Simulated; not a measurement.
Clean, relaxed (001) surface of MoS₂, space group R3m (No. 160) (top face towards +c; held atoms: 1, 2, 3, 4):

```xyz
12
Lattice="6.3059 0.0000 0.0000 -3.1529 5.4611 0.0000 0.0000 0.0000 19.1272" Properties=species:S:1:pos:R:3 pbc="T T T"
S     3.1529    1.8204    8.0000
S     1.5765    4.5509    8.0000
S     0.0000    1.8204    8.0000
S    -1.5765    4.5509    8.0000
Mo    1.5765    0.9102    9.5680
Mo    0.0000    3.6407    9.5680
Mo    4.7294    0.9102    9.5680
Mo    3.1529    3.6407    9.5680
S     3.1529    1.8204   11.1360
S     1.5765    4.5509   11.1360
S     0.0000    1.8204   11.1360
S    -1.5765    4.5509   11.1360
```

Theory: DFT PBE+D3(BJ), scalar-relativistic, plane waves, PAW. Plane waves to 420 eV, a k mesh through Γ of 3×3×1 on the computed 21-atom cell and Gaussian smearing (0.05 eV); no spin polarisation. A dipole correction removes the field between periodic images along c.

C2H5OH is put on the top face, one molecule per 34.4 Å², and relaxed from 3 starts; the cell is lengthened along c to keep the vacuum. E_ads is per molecule, from the clean relaxed slab and the free relaxed molecule; negative means bound; no zero-point or thermal terms, forces under 0.04 eV/Å, and the free molecule is spin-polarised where open-shell. Heights count from the highest slab atom. Δp counts per cell along +c.

```
                                          start E_ads (eV) molecule lowest atom's height (Å) shortest contact  Δp (e·Å)
upright, lowest atom H over a hollow S-S-S site       -0.37     whole                      2.35        H–S 2.54 Å    -0.082
   random tilt, lowest atom H over a top S site       -0.30     whole                      2.67        H–S 2.91 Å    +0.076
          flat, lowest atom H over a top S site       -0.36     whole                      2.34        H–S 2.66 Å    -0.063
```

Each end is the local minimum that its start leads to.

Wall times, where recorded: PBE+D3(BJ) single point (3 runs, 9 to 21 atoms), 3.2 to 17 s each on 4 threads of Arm Neoverse V1; PBE+D3(BJ) cell relaxation (3 atoms), 31 s on one thread of Intel Xeon 6975P-C (Granite Rapids); PBE+D3(BJ) relaxation (4 runs, 12 to 21 atoms), 11 s to 8.5 min each on 4 threads of Arm Neoverse V1. Launch command of the longest: `dft run input.yaml --threads 4 --pin off --max-ram 12288MiB --backend cpu --events-out ev --progress --plain --runs-dir out`. This isn't a like-for-like benchmark. The hosts were shared, so the times are rough. The program was a development build.
